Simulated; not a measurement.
# TaRu under changes of volume

One of the cells (16.185 Å³/atom); the others are scaled copies at fixed shape and fractional positions:

```
CELL_PARAMETERS angstrom
3.18700 0.00000 0.00000
0.00000 3.18700 0.00000
0.00000 0.00000 3.18700
ATOMIC_POSITIONS crystal
Ta 0.50000 0.50000 0.50000
Ru 0.00000 0.00000 0.00000
```

* Program: an electronic-structure code
* Functional: HSE06
* Potentials or basis: built-in PAW
* Cutoff: 420 eV (not typed: the program's choice for these potentials)
* k mesh: 6 × 6 × 6
* Occupations: fermi-dirac, width 0.05 eV
* Spin: no spin polarisation

```tsv
volume (Å³/atom)	energy over the lowest point (meV/atom)	pressure (GPa)
15.214	?	?
15.538	0.00	0.4
15.861	5.12	-5.1
16.185	20.46	-9.9
16.509	45.11	-14.3
16.833	78.26	-18.3
17.156	119.09	-21.9
```

Problem. What does the run at 15.214 Å³/atom give?

Solution. Energy over the lowest point 6.53 meV/atom; pressure 6.5 GPa.

Worked out: A Birch-Murnaghan fit of order 3 (a polynomial in V^(-2/3)) to the other rows has its minimum at 15.55 Å³/atom with B0 = V·E''(V) = 264 GPa and B' = 3.3. It gives 5.99 meV/atom at 15.214 Å³/atom, against the run's 6.53, and -dE/dV = 5.9 GPa, against 6.5.

Energies are extrapolated to zero smearing.

Caveats: the PAW data sets come from PBE, with cores solved anew for the run's functional, which leaves a small shift of forces and pressure; the thresholds are loose for stress.

Time and hardware: 7 timed runs behind this (HSE06 single point; inputs of 2 atoms) needed 15 to 30 s of wall time each (median 24 s), on one NVIDIA H100 GPU, with 2 threads of AMD EPYC 7R13 (Zen 3). The hosts were shared, and the program was a development build.
